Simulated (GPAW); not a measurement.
Here is a GPAW 26.7.0 calculation.

The input run.py:

```python
import numpy as np
from ase.dft.bandgap import bandgap
from ase.io import read, write
from gpaw import GPAW, PW
from gpaw.spinorbit import soc_eigenstates

atoms = read('POSCAR')

calc = GPAW(mode=PW(600),
            xc={'name': 'vdW-DF', 'backend': 'libvdwxc'},
            kpts={'size': (6, 6, 3), 'gamma': True},
            occupations={'name': 'fermi-dirac', 'width': 0.05},
            nbands=24,
            convergence={'density': 1e-05, 'energy': 1e-05},
            maxiter=150,
            txt='gpaw.txt')
atoms.calc = calc
energy = atoms.get_potential_energy()
forces = atoms.get_forces()
calc.write('gs.gpw')
write('result.traj', atoms)
print(f'Energy: {energy:.6f} eV')
print('Forces (eV/A):')
print(forces.round(4))
print('Fermi level:', round(calc.get_fermi_level(), 4), 'eV')
print(f'Gap: {bandgap(calc)[0]:.4f} eV, direct: {bandgap(calc, direct=True)[0]:.4f} eV')

path = atoms.cell.bandpath('GMKGALHA,LM,KH', npoints=80, eps=1e-4)
bs_calc = calc.fixed_density(kpts=path, symmetry='off', nbands=38,
                             convergence={'bands': 'CBM+6.0', 'eigenstates': 1e-6}, txt='bands.txt')
bs = bs_calc.band_structure()
bs.write('bs.json')
print(f'Gap on the path: {bandgap(bs_calc)[0]:.4f} eV')

soc = soc_eigenstates(bs_calc, theta=0, phi=0)
np.savetxt('soc_bands.dat', soc.eigenvalues(), fmt='%.4f')
mesh = soc_eigenstates('gs.gpw', theta=0, phi=0)
np.savetxt('soc_mesh.dat', mesh.eigenvalues(), fmt='%.4f')
print('Fermi level with spin-orbit coupling:', round(mesh.fermi_level, 4), 'eV')
```

POSCAR

```
HfS2
1.0
    3.6396641800      0.0000000000      0.0000000000
   -1.8198320900      3.1520416411      0.0000000000
    0.0000000000      0.0000000000      6.0555624700
Hf S
1 2
Direct
    0.0000000000      0.0000000000      0.0000000000
    0.3333333333      0.6666666667      0.2360479500
    0.6666666667      0.3333333333      0.7639520500
```

Potentials or basis: GPAW PAW data sets (gpaw-data 1.2.1), pw.

Command:

```console
$ OMP_NUM_THREADS=1 python run.py
```

Estimate the band gap along the path.

1.24 eV, indirect (least direct gap 1.98 eV).

Estimate the band gap on the k mesh.

1.29 eV, indirect (least direct gap 1.98 eV).

What does it give for the largest force?

0.647 eV/Å.

Levels at the corners of the path, in eV from the valence-band top:
```csv
point,band 21,band 22,band 23,band 24,band 25,band 26,band 27,band 28
Γ,-0.04,-0.04,0.00,0.00,1.98,1.98,2.02,2.02
M,-1.75,-1.75,-1.20,-1.20,1.39,1.39,3.84,3.84
K,-1.99,-1.99,-1.57,-1.57,2.62,2.62,3.57,3.57
Γ,-0.04,-0.04,0.00,0.00,1.98,1.98,2.02,2.02
A,-0.25,-0.25,-0.09,-0.09,1.97,1.97,1.99,1.99
L,-1.13,-1.13,-0.82,-0.82,1.24,1.24,3.85,3.85
H,-1.77,-1.77,-1.76,-1.76,2.76,2.76,3.32,3.32
A,-0.25,-0.25,-0.09,-0.09,1.97,1.97,1.99,1.99
L,-1.13,-1.13,-0.82,-0.82,1.24,1.24,3.85,3.85
M,-1.75,-1.75,-1.20,-1.20,1.39,1.39,3.84,3.84
K,-1.99,-1.99,-1.57,-1.57,2.62,2.62,3.57,3.57
H,-1.77,-1.77,-1.76,-1.76,2.76,2.76,3.32,3.32
```

Caveat: spin-orbit coupling was added after a scalar SCF, so levels and gaps hold it while energy, forces, pressure and moments don't; this program's spin-orbit splittings come out too wide for heavy elements; the PAW data sets were made with another functional, which shifts forces and pressure a little.

**Experimental background.**

“Stress-Tuned Optical Transitions in Layered 1T-MX2 (M= Hf, Zr, Sn; X= S, Se) Crystals”, 2022, arxiv:2210.12074 quotes, for a bulk crystal of HfS2: band gap 1.96 eV (indirect).

Measured gap of HfS2: 1.96 eV (indirect; quoted in “Stress-Tuned Optical Transitions in Layered 1T-MX2 (M= Hf, Zr, Sn; X= S, Se) Crystals”, 2022, arxiv:2210.12074). This calculation gives 1.24 eV (-0.72 eV). The value is that of vdW-DF, without temperature or zero-point motion. The cell is a database's relaxed one, not the measured one, which moves gaps too.

Run time: the vdW-DF band structure behind this (3 atoms in its input) took 89 s of wall time on one thread of Arm Neoverse V1. The host was shared, so the time is rough.
